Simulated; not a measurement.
BH3 on a (100) slab of Pb (Fm-3m (No. 225)), 3 planes, outer planes Pb (top) and Pb (bottom), 1 a cell of 49.2 Å², relaxed and still whole (its atoms last):

```
Pb B H
1.0
     7.01418    0.00000    0.00000
     0.00000    7.01418    0.00000
     0.00000    0.00000   24.60717
Pb B H
12 1 3
Cartesian
  1.7535 1.7535 8.0000
  1.7535 5.2606 8.0000
  5.2606 1.7535 8.0000
  5.2606 5.2606 8.0000
  3.5248 3.4940 10.4357
  3.5097 0.0677 10.5260
  0.0290 3.6131 10.6544
  0.0134 0.0537 10.6147
  5.3038 5.3532 13.0986
  5.1746 1.9217 13.1643
  1.5120 5.4269 13.3933
  1.9753 1.9122 13.1348
  6.5656 6.0057 15.3757
  7.6367 5.5914 15.7849
  5.6204 5.3403 15.7417
  6.4411 7.2060 15.2989
```

All numbers below come from DFT PBE+D3(BJ), scalar-relativistic, plane waves, PAW. Cutoff 420 eV; k points 3×3×1 on the computed 16-atom cell (Γ-centred); Gaussian smearing, width 0.10 eV; no spin polarisation. A dipole correction removes the field between periodic images along c.

It binds with 0.80 eV a molecule against the clean slab and the free molecule (no zero-point or thermal terms); its shortest contact is H–Pb 2.56 Å. Take first-order desorption with no barrier to adsorption, no reaction on the face and an assumed prefactor of 10^13 s⁻¹.

Q: How long does a molecule stay at 300 K?

A: τ = ν⁻¹·exp(E/k_BT) with k_BT = 0.0259 eV: E/k_BT = 30.9, so τ ≈ 3×10^0 s. It leaves within a purge of seconds.

Q: Where does its peak lie in a desorption experiment heated at 2 K/s?

A: The peak obeys E/(k_B·T_p²) = (ν/β)·exp(−E/k_BT_p). Solving gives T_p ≈ 295 K (E/k_BT_p = 31.5). An error of 0.1 eV in E moves it by about 37 K, and larger molecules have larger prefactors, which lowers it.

Q: Is this physisorption or chemisorption?

A: The tightest contact, B–Pb 2.68 Å, is 1.17 times the sum of covalent radii, and deformation and lateral interaction add up to +0.33 eV; about 0.03 e cross the plane between them. It lies between the two: closer or more distorted than a van der Waals contact, longer than a covalent bond.

The molecule may also break up before it leaves, which wasn't tried.

An atom lies near a switch of its D3 coefficient C6 between reference coordination numbers, so the dispersion energy changes steeply there and can make or shift the minimum.

Wall-clock times, where recorded: PBE+D3(BJ) cell relaxation, 1.3 s on 4 threads; PBE+D3(BJ) single point (3 runs, 4 to 16 atoms), 2.9 to 29 s each on 4 threads; PBE+D3(BJ) relaxation (5 runs, 4 to 16 atoms), 26 s to 8.4 min each on 1 to 4 threads. They ran on Arm Neoverse V1 or Intel Xeon 6975P-C (Granite Rapids), where recorded. Launch command of the longest: `dft run input.yaml --threads 4 --pin off --max-ram 10240MiB --backend cpu --events-out ev --progress --plain --runs-dir out`. The times give a sense of scale, and aren't a controlled comparison. Some hosts were shared with other jobs. The program was a development build.
